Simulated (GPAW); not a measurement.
Crystal: TaRu.

```
Ta Ru
1.0
     3.18700    0.00000    0.00000
     0.00000    3.18700    0.00000
     0.00000    0.00000    3.18700
Ta Ru
1 1
Direct
  0.50000 0.50000 0.50000
  0.00000 0.00000 0.00000
```

| Quantity | Value |
| --- | --- |
| Program | GPAW 26.7.0 |
| Task | single point |
| Functional | PBEsol |
| Potentials or basis | PAW data sets generated in the run's folder for this functional |
| Cutoff | 600 eV |
| Basis | pw |
| k mesh | 8 × 8 × 8 |
| Occupations | fermi-dirac, width 0.05 eV |
| Spin | no spin polarisation |

On this cell: pressure -10.6 GPa; largest force zero by symmetry; band gap on the k mesh none (metal or under the smearing width).

The same run follows on a disturbed copy (atoms moved at random, drawn with an rms of 0.05 Å):

```
CELL_PARAMETERS angstrom
3.18700 0.00000 0.00000
0.00000 3.18700 0.00000
0.00000 0.00000 3.18700
ATOMIC_POSITIONS crystal
Ta 0.48425 0.49952 0.50697
Ru 0.99765 0.98340 0.00617
```

Problem. What does the disturbed cell give?

Solution. The energy (extrapolated to zero smearing) moves by +3.8 meV/atom; pressure -10.3 GPa; largest force 0.234 eV/Å; band gap on the k mesh none (metal or under the smearing width).

Forces on the atoms (eV/Å):
```
Ta   0.151 -0.178 -0.009
Ru  -0.151  0.178  0.009
```

Stress tensor (GPa, compression positive):
```
-10.32  -0.12   0.00
 -0.12 -10.44   0.01
  0.00   0.01 -10.07
```

Cost: of two timed runs behind this (PBEsol single point; inputs of 2 atoms), the shorter needed 21 s of wall time and the longer 1.9 min, on one thread of Arm Neoverse V2. The hosts were shared with other jobs.
